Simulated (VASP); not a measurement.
# YN (Fm-3m) in VASP: a series of runs

The runs below take YN through relaxation of cell and atoms, single point, with vdW-DF-cx, PBE.

All numbers are computed with VASP 6.6.1; they aren't measurements. Logs are shortened: lines on timing, memory, paths and dates and some standing lists are left out, and cuts for length are marked.

**1. The structure**

Symmetry: Fm-3m, No. 225, cubic system. Conventional cell: a = 4.877 Å, b = 4.877 Å, c = 4.877 Å, α = 90.00°, β = 90.00°, γ = 90.00°. Y (site symmetry m-3m) has 6 N at 2.44 Å as nearest neighbours. N (site symmetry m-3m) is surrounded by 6 Y at 2.44 Å.

**2. Relaxation of cell and atoms, vdW-DF-cx**

run.py reads:

```python
from ase.calculators.vasp import Vasp
from ase.filters import FrechetCellFilter
from ase.io import read
from ase.optimize import BFGSLineSearch

atoms = read('YN.cif', primitive_cell=True, subtrans_included=False)
calc = Vasp(
    directory='calc',
    xc='vdw-df-cx',
    pp='PBE',
    setups={'base': 'minimal', 'N': '_s'},
    prec='Accurate',
    encut=480,
    ediff=1e-07,
    ismear=0,
    sigma=0.01,
    lreal=False,
    lasph=True,
    nelm=60,
    algo='Normal',
    isif=2,
    lwave=False,
    lcharg=False,
    kpts=[9, 9, 9],
    gamma=True,
)
atoms.calc = calc
opt = BFGSLineSearch(FrechetCellFilter(atoms), trajectory='relax.traj')
converged = opt.run(fmax=0.02, steps=40)
print('converged:', converged)

print('energy (eV):', atoms.get_potential_energy())
print('free energy (eV):', atoms.get_potential_energy(force_consistent=True))
print('forces (eV/A):')
print(atoms.get_forces())
print('stress (eV/A^3, Voigt):', atoms.get_stress())
print('Fermi level (eV):', calc.get_fermi_level())
print('cell (A, degrees):', atoms.cell.cellpar())
print('volume (A^3):', atoms.get_volume())
print('scaled positions:')
print(atoms.get_scaled_positions())
```

YN.cif reads:

```cif
data_YN
_cell_length_a 4.87700000
_cell_length_b 4.87700000
_cell_length_c 4.87700000
_cell_angle_alpha 90.00000000
_cell_angle_beta 90.00000000
_cell_angle_gamma 90.00000000
_space_group_name_H-M_alt 'Fm-3m'
_space_group_name_Hall '-F 4 2 3'
_space_group_IT_number 225
loop_
_space_group_symop_operation_xyz
'x,y,z'
'-x,-y,-z'
'-y,x,z'
'y,-x,-z'
'-x,-y,z'
'x,y,-z'
'y,-x,z'
'-y,x,-z'
'x,-y,-z'
'-x,y,z'
'-y,-x,-z'
'y,x,z'
'-x,y,-z'
'x,-y,z'
'y,x,-z'
'-y,-x,z'
'z,x,y'
'-z,-x,-y'
'z,-y,x'
'-z,y,-x'
'z,-x,-y'
'-z,x,y'
'z,y,-x'
'-z,-y,x'
'-z,x,-y'
'z,-x,y'
'-z,-y,-x'
'z,y,x'
'-z,-x,y'
'z,x,-y'
'-z,y,x'
'z,-y,-x'
'y,z,x'
'-y,-z,-x'
'x,z,-y'
'-x,-z,y'
'-y,z,-x'
'y,-z,x'
'-x,z,y'
'x,-z,-y'
'-y,-z,x'
'y,z,-x'
'-x,-z,-y'
'x,z,y'
'y,-z,-x'
'-y,z,x'
'x,-z,y'
'-x,z,-y'
'x,y+1/2,z+1/2'
'-x,-y+1/2,-z+1/2'
'-y,x+1/2,z+1/2'
'y,-x+1/2,-z+1/2'
[... 63 lines left out ...]
'-z+1/2,y,-x+1/2'
'z+1/2,-x,-y+1/2'
'-z+1/2,x,y+1/2'
'z+1/2,y,-x+1/2'
'-z+1/2,-y,x+1/2'
'-z+1/2,x,-y+1/2'
'z+1/2,-x,y+1/2'
'-z+1/2,-y,-x+1/2'
'z+1/2,y,x+1/2'
'-z+1/2,-x,y+1/2'
'z+1/2,x,-y+1/2'
'-z+1/2,y,x+1/2'
'z+1/2,-y,-x+1/2'
'y+1/2,z,x+1/2'
'-y+1/2,-z,-x+1/2'
'x+1/2,z,-y+1/2'
'-x+1/2,-z,y+1/2'
'-y+1/2,z,-x+1/2'
'y+1/2,-z,x+1/2'
'-x+1/2,z,y+1/2'
'x+1/2,-z,-y+1/2'
'-y+1/2,-z,x+1/2'
'y+1/2,z,-x+1/2'
'-x+1/2,-z,-y+1/2'
'x+1/2,z,y+1/2'
'y+1/2,-z,-x+1/2'
'-y+1/2,z,x+1/2'
'x+1/2,-z,y+1/2'
'-x+1/2,z,-y+1/2'
'x+1/2,y+1/2,z'
'-x+1/2,-y+1/2,-z'
'-y+1/2,x+1/2,z'
'y+1/2,-x+1/2,-z'
'-x+1/2,-y+1/2,z'
'x+1/2,y+1/2,-z'
'y+1/2,-x+1/2,z'
'-y+1/2,x+1/2,-z'
'x+1/2,-y+1/2,-z'
'-x+1/2,y+1/2,z'
'-y+1/2,-x+1/2,-z'
'y+1/2,x+1/2,z'
'-x+1/2,y+1/2,-z'
'x+1/2,-y+1/2,z'
'y+1/2,x+1/2,-z'
'-y+1/2,-x+1/2,z'
'z+1/2,x+1/2,y'
'-z+1/2,-x+1/2,-y'
'z+1/2,-y+1/2,x'
'-z+1/2,y+1/2,-x'
'z+1/2,-x+1/2,-y'
'-z+1/2,x+1/2,y'
'z+1/2,y+1/2,-x'
'-z+1/2,-y+1/2,x'
'-z+1/2,x+1/2,-y'
'z+1/2,-x+1/2,y'
'-z+1/2,-y+1/2,-x'
'z+1/2,y+1/2,x'
'-z+1/2,-x+1/2,y'
'z+1/2,x+1/2,-y'
'-z+1/2,y+1/2,x'
'z+1/2,-y+1/2,-x'
'y+1/2,z+1/2,x'
'-y+1/2,-z+1/2,-x'
'x+1/2,z+1/2,-y'
'-x+1/2,-z+1/2,y'
'-y+1/2,z+1/2,-x'
'y+1/2,-z+1/2,x'
'-x+1/2,z+1/2,y'
'x+1/2,-z+1/2,-y'
'-y+1/2,-z+1/2,x'
'y+1/2,z+1/2,-x'
'-x+1/2,-z+1/2,-y'
'x+1/2,z+1/2,y'
'y+1/2,-z+1/2,-x'
'-y+1/2,z+1/2,x'
'x+1/2,-z+1/2,y'
'-x+1/2,z+1/2,-y'
loop_
_atom_site_label
_atom_site_type_symbol
_atom_site_symmetry_multiplicity
_atom_site_Wyckoff_symbol
_atom_site_fract_x
_atom_site_fract_y
_atom_site_fract_z
_atom_site_occupancy
Y1 Y 4 a 0.0000000000 0.0000000000 0.0000000000 1
N1 N 4 b 0.5000000000 0.0000000000 0.0000000000 1
```

Potentials or basis: VASP PAW PBE potentials, release 64 (Y_sv, N_s).

The run is started by

```sh
$ python run.py
```

The log of the run:

```text
<dir> UserWarning: vdW has been enabled, however no location for the vdw_kernel.bindat file has been specified. Set ASE_VASP_VDW environment variable to copy the vdW kernel.
  warnings.warn(
                Step[ FC]     Time          Energy          fmax
BFGSLineSearch:    0[  0] --:--:--      -14.989743       0.1139
BFGSLineSearch:    1[  2] --:--:--      -14.990400       0.0195
converged: True
energy (eV): -14.99040046
free energy (eV): -14.99040046
forces (eV/A):
[[-0. -0.  0.]
 [ 0.  0.  0.]]
stress (eV/A^3, Voigt): [ 0.00135223  0.00135223  0.00135223  0.          0.         -0.        ]
Fermi level (eV): 4.45357182
cell (A, degrees): [ 3.44141413  3.44141413  3.44141413 60.         60.         60.        ]
volume (A^3): 28.82012194086416
scaled positions:
[[0.  0.  0. ]
 [0.5 0.5 0.5]]
```

OUTCAR:

```text
ENCUT = 480.000000
   EDIFF = 1.00e-07
   GGA = CX
   PREC = Accurate
   ISIF = 2
   ISMEAR = 0
   NELM = 60
   LASPH = .TRUE.
   LREAL = .FALSE.

 ion  position               nearest neighbor table
   1  0.000  0.000  0.000-   2 2.43   2 2.43   2 2.43   2 2.43   2 2.43   2 2.43
   2  0.500  0.500  0.500-   1 2.43   1 2.43   1 2.43   1 2.43   1 2.43   1 2.43

  LATTYP: Found a face centered cubic cell.
 ALAT       =     4.8668945337

  Lattice vectors:

 A1 = (  -0.0000000000,   2.4334472668,   2.4334472668)
 A2 = (   2.4334472668,  -0.0000000000,   2.4334472668)
 A3 = (   2.4334472668,   2.4334472668,   0.0000000000)

Analysis of symmetry for initial positions (statically):
=====================================================================
 Subroutine PRICEL returns:
 Original cell was already a primitive cell.

 Routine SETGRP: Setting up the symmetry group for a
 face centered cubic supercell.

 Subroutine GETGRP returns: Found 48 space group operations
 (whereof 48 operations were pure point group operations)
 out of a pool of 48 trial point group operations.

The static configuration has the point symmetry O_h .

Analysis of symmetry for dynamics (positions and initial velocities):
=====================================================================
 Subroutine PRICEL returns:
 Original cell was already a primitive cell.

 Routine SETGRP: Setting up the symmetry group for a
 face centered cubic supercell.

 Subroutine GETGRP returns: Found 48 space group operations
 (whereof 48 operations were pure point group operations)
 out of a pool of 48 trial point group operations.

The dynamic configuration has the point symmetry O_h .

 Subroutine INISYM returns: Found 48 space group operations
 (whereof 48 operations are pure point group operations),
 and found     1 'primitive' translations

----------------------------------------------------------------------------------------

                                     Primitive cell

  volume of cell :      28.8201

  direct lattice vectors                    reciprocal lattice vectors
    -0.000000000  2.433447267  2.433447267    -0.205469832  0.205469832  0.205469832
     2.433447267 -0.000000000  2.433447267     0.205469832 -0.205469832  0.205469832
     2.433447267  2.433447267  0.000000000     0.205469832  0.205469832 -0.205469832

  length of vectors
     3.441414128  3.441414128  3.441414128     0.355884188  0.355884188  0.355884188

  position of ions in fractional coordinates (direct lattice)
     0.000000000  0.000000000  0.000000000
     0.500000000  0.500000000  0.500000000

  ion indices of the primitive-cell ions
   primitive index   ion index
                 1           1
[... 94 lines left out ...]
  volume/ion in A,a.u.               =      14.41        97.24
  Fermi-wavevector in a.u.,A,eV,Ry     =   1.345497  2.542622 24.631490  1.810363
  Thomas-Fermi vector in A             =   2.473406
   LORBIT       =      0    0 simple, 1 ext, 2 COOP (PROOUT), +10 PAW based schemes
   GGA     = CX    functional components
   LHFCALC =     F    Hartree Fock is set to
   AEXX    =    0.0000 exact exchange contribution
   IVDW_NL    =     1    kernel type
   BPARAM     = 6.3000
   IVDW    =     0    specifies the selected vdW correction
   LEPSILON=     F    determine dielectric tensor
   LRPA    =     F    only Hartree local field effects (RPA)
 non-spin polarized calculation
 Gauss-broadening in eV      SIGMA  =   0.01
  energy-cutoff  :      480.00
  volume of cell :       28.82
 maximum number of plane-waves:       701
 NGX is ok and might be reduce to    28
   NGX = 13   NGY = 13   NGZ = 13

 number of electron      16.0000000 magnetization

 Free energy of the ion-electron system (eV)
  ---------------------------------------------------
  ext. energy  EPLUGINS =         0.00000000
  ---------------------------------------------------
  free energy    TOTEN  =       -14.99040046 eV

  energy without entropy =      -14.99040046  energy(sigma->0) =      -14.99040046

 E-fermi :   4.4536     XC(G=0): -11.4252

 val. band max:        4.3776053559   @ k =   0.0000   0.0000   0.0000
 cond. band min:       4.5720522141   @ k =   0.4444   0.4444   0.0000
 fundamental gap:      0.1944468582
 Fermi energy:         4.4535718215

 k-point     1 :       0.0000    0.0000    0.0000
  band No.  band energies     occupation
      1     -36.3214      2.00000
      2     -15.9768      2.00000
      3     -15.9768      2.00000
      4     -15.9768      2.00000
      5      -8.5144      2.00000
      6       4.3776      2.00000
      7       4.3776      2.00000
      8       4.3776      2.00000
      9       7.5177      0.00000
     10       7.5177      0.00000
     11       7.5177      0.00000
     12       8.6864      0.00000
[... 331 lines left out ...]
 k-point    24 :       0.4444    0.4444    0.0000
  band No.  band energies     occupation
      1     -36.1577      2.00000
      2     -16.8557      2.00000
      3     -16.3099      2.00000
      4     -16.3099      2.00000
      5      -8.0347      2.00000
      6       2.7376      2.00000
      7       3.9813      2.00000
      8       3.9813      2.00000
      9       4.5721      0.00000
     10      11.2678      0.00000
     11      11.6534      0.00000
     12      12.3075      0.00000

 [... further k-points ...]

------------------------ aborting loop because EDIFF is reached ----------------------------------------

  FORCE on cell =-STRESS in cart. coord.  units (eV):
  Direction    XX          YY          ZZ          XY          YZ          ZX
  --------------------------------------------------------------------------------------
  -------------------------------------------------------------------------------------
  Total       -0.0389714     -0.0389714     -0.0389714      0.0000000     -0.0000000     -0.0000000
  in kB       -2.1665111     -2.1665111     -2.1665111      0.0000000     -0.0000000     -0.0000000
  external PRESSURE =      -2.1665111 kB  Pullay stress =       0.0000000 kB

 VOLUME and BASIS-vectors are now :
 -----------------------------------------------------------------------------
  energy-cutoff  :      480.00
  volume of cell :       28.82
      direct lattice vectors                 reciprocal lattice vectors
    -0.000000000  2.433447267  2.433447267    -0.205469832  0.205469832  0.205469832
     2.433447267 -0.000000000  2.433447267     0.205469832 -0.205469832  0.205469832
     2.433447267  2.433447267  0.000000000     0.205469832  0.205469832 -0.205469832

 POSITION                                       TOTAL-FORCE (eV/Angst)
 -----------------------------------------------------------------------------------
      0.00000      0.00000      0.00000        -0.000000     -0.000000      0.000000
      2.43345      2.43345      2.43345         0.000000      0.000000      0.000000
 -----------------------------------------------------------------------------------
    total drift:                                0.000000      0.000000      0.000000

  FREE ENERGIE OF THE ION-ELECTRON SYSTEM (eV)
  ---------------------------------------------------
  free  energy   TOTEN  =       -14.9904004638 eV

  energy  without entropy=      -14.9904004638  energy(sigma->0) =      -14.99040046

Total vdW correction in eV:      2.2448971
```

INCAR:

```text
AGGAC = 0.000000
ENCUT = 480.000000
SIGMA = 0.010000
EDIFF = 1.00e-07
ALGO = Normal
GGA = CX
PREC = Accurate
ISIF = 2
ISMEAR = 0
NELM = 60
LASPH = .TRUE.
LCHARG = .FALSE.
LUSE_VDW = .TRUE.
LWAVE = .FALSE.
LREAL = .FALSE.
```

It took 93 s on 1 thread of Intel Xeon 6975P-C (Granite Rapids), shared host; peak memory 0.34 GiB.

What came out:

```yaml
Free_energy: -14.9904 eV
Relaxed_volume: 14.41 Å³/atom
Relaxed_cell: a = 3.441 Å, b = 3.441 Å, c = 3.441 Å, α = 60.00°, β = 60.00°, γ = 60.00°
Space_group_after_relaxing_to_0.05_Å: Fm-3m (No. 225)
Energy_gained_by_relaxing: 0.3 meV/atom
Ionic_steps: 2
Pressure_after_relaxing: -0.2 GPa
Band_gap_on_the_k_mesh: 0.19 eV, indirect (least direct gap 0.59 eV)
```

Step by step:
```tsv
step	energy change (eV)	largest force (eV/Å)	pressure (GPa)	volume (Å³)
1	0.0000	0.0000	-1.26	29.00
2	-0.0007	0.0000	-0.22	28.82
```

Final structure:
```yaml
crystal:
  lattice:
    - [0.00000, 2.43345, 2.43345]
    - [2.43345, 0.00000, 2.43345]
    - [2.43345, 2.43345, 0.00000]
  atoms:
    - { symbol: Y, position: [0.00000, 0.00000, 0.00000] }
    - { symbol: N, position: [0.50000, 0.50000, 0.50000] }
```

Caveat: the PAW data sets were made with another functional, which shifts forces and pressure a little; an odd mesh through Γ misses points on the zone boundary, where band edges often lie.

(Part 1 of 2 ends here.)
